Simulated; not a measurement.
Runs of the program on TaRu. It takes space group Cmmm (No. 65, orthorhombic). Conventional cell: a = 3.308 Å, b = 4.683 Å, c = 4.162 Å, α = 90.00°, β = 90.00°, γ = 90.00°. Ta (site symmetry mmm) is surrounded by 4 Ru at 2.66 Å and 4 Ta at 2.87 Å. Ru (site symmetry mmm) has 4 Ta at 2.66 Å and 4 Ru at 2.87 Å as nearest neighbours. The cell comes from a database or a generator and needn't be the stable form of this composition.

```tsv
task	level	cutoff (eV)	gap on the mesh (eV)	pressure (GPa)
projected density of states	PBE0	420	none	-7.1
projected density of states	PBEsol	420	none	(b)
projected density of states	HSE06	420	none	-7.3
projected density of states	r2SCAN	500	none	-4.9
projected density of states	r2SCAN0	500	none	-9.8
projected density of states	LDA	420	none	(a)
```

Alike in all rows: potentials or basis built-in PAW; no spin polarisation; cell as given; k mesh 6 × 6 × 4; smearing fermi-dirac 0.05 eV; the mesh is coarse, so values aren't converged.

Problem. Estimate the missing entries.

Solution. (a) -13.6; (b) -8.4.

Caveats: all runs use coarse meshes; the PAW data sets come from PBE, with cores solved anew for the run's functional, which leaves a small shift of forces and pressure; the thresholds are loose for stress (some runs).

A k mesh can miss the band edges, and the runs leave out spin-orbit coupling on Ru, Ta.

A gap of «none» marks a metal or a gap under the smearing width.

Run times: 6 timed runs behind this (inputs of 2 atoms) took 2.2 to 39 s of wall time each (median 13 s), on 2 threads of Arm Neoverse V1. Launch command: `dft run input.yaml --threads 2 --pin off --max-ram 5632MiB --backend cpu --events-out ev --progress --plain --runs-dir out`. The hosts were shared with other jobs. The program was a development build.
